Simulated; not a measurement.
# BaAu2: one contact scaled

The task here is to estimate one member of a computed series from the others.

Program: an electronic-structure code. Level of theory: DFT PBE, with the methods named in each step. These are calculated values, not measurements.

2 further runs of the same task are left out: 2 that didn't finish.

**The starting structure**

Symmetry: P6/mmm, No. 191, hexagonal system. Conventional cell: a = 4.860 Å, b = 4.860 Å, c = 4.214 Å, α = 90.00°, β = 90.00°, γ = 120.00°. Ba (site symmetry 6/mmm) has 12 Au at 3.51 Å as nearest neighbours. Au (site symmetry -6m2) has 3 Au at 2.81 Å as nearest neighbours.

As a file:

```cif
data_structure
_symmetry_space_group_name_H-M 'P6/mmm'
_symmetry_Int_Tables_number 191
_cell_length_a 4.8604
_cell_length_b 4.8604
_cell_length_c 4.2141
_cell_angle_alpha 90.000
_cell_angle_beta 90.000
_cell_angle_gamma 120.000
_cell_volume 86.21
loop_
_atom_site_label
_atom_site_type_symbol
_atom_site_symmetry_multiplicity
_atom_site_Wyckoff_symbol
_atom_site_fract_x
_atom_site_fract_y
_atom_site_fract_z
_atom_site_occupancy
Ba1 Ba 1 a 0.00000 0.00000 0.00000 1
Au1 Au 2 d 0.66667 0.33333 0.50000 1
```

The file gives the conventional cell by its symmetry; the runs use the cell typed in the input.

Atoms are numbered in the order of the input: Ba1, Au2, Au3.

The first run:

File input.yaml:

```yaml
crystal:
  lattice:
    - [4.860429713, 0.0, 0.0]
    - [-2.4302148565, 4.2092556047, 0.0]
    - [0.0, 0.0, 4.21405524]
  atoms:
    - { symbol: Ba, position: [0.0, 0.0, 0.0] }
    - { symbol: Au, position: [0.6666666667, 0.3333333333, 0.5] }
    - { symbol: Au, position: [0.3333333333, 0.6666666667, 0.5] }
kpoints:
  mp_grid: { grid: [7, 7, 7] }
scf:
  occupations: { method: fermi_dirac, width: 0.05 }
hamiltonian:
  xc: pbe
  pseudopotentials: { kind: all_electron, lapw: { basis_error: 0.001 } }
output:
  forces: true
  stress: true
  eigenvalues: true
  populations: true
```

Started as:

```
$ dft run input.yaml --threads 1 --pin off --max-ram 3072MiB --backend cpu --events-out ev --progress --plain --runs-dir out
```

Steps of the session up to this table: The bond as given, LAPW; Shortest bond scaled by 1, crystal datasets; Shortest bond scaled by 1.1, LAPW; Shortest bond scaled by 0.82, LAPW; Shortest bond scaled by 0.76, LAPW; Shortest bond scaled by 0.58, norm-conserving.

One table of the session follows, with a row left open; its other results are not shown here.

```
             method  length (Å)  force along the bond (eV/Å)  pressure (GPa)  largest force (eV/Å)
               LAPW       2.133                       14.056           17.74                14.056
               LAPW       2.301                        6.567            8.41                 6.567
               LAPW       2.806                        0.000            0.70                 0.000
               LAPW       3.087                       -0.730            1.88                 0.730
                PAW       1.628                      109.448          111.74               109.448
                PAW       2.133                       14.028           17.69                14.028
                PAW       2.301                        6.552            8.39                 6.552
                PAW       2.806                        0.000            0.70                 0.000
                PAW       3.087                       -0.730            1.87                 0.730
PAW (source dft)       1.628                            ?               ?                     ?
   crystal datasets       2.806                        0.000            0.70                 0.000
    norm-conserving       1.628                      110.324          112.84               110.324
```

Q: Estimate the row for PAW (source dft), 1.628 from the others.

**Answer.** force along the bond (eV/Å): 110.988; pressure (GPa): 113.48; largest force (eV/Å): 110.988. In the column «force along the bond (eV/Å)» it is the highest.

Caveats from the session: Rows by PAW come from runs of the same series that aren't printed here. Warnings in the runs' records: gradients without spin orbit, crystal datasets made.

Cost: 12 timed runs behind this (inputs of 3 atoms) took 7.2 s to 3.4 min of wall time each (median 14 s), on one thread of Arm Neoverse V2. The hosts were shared, and the program was a development build.
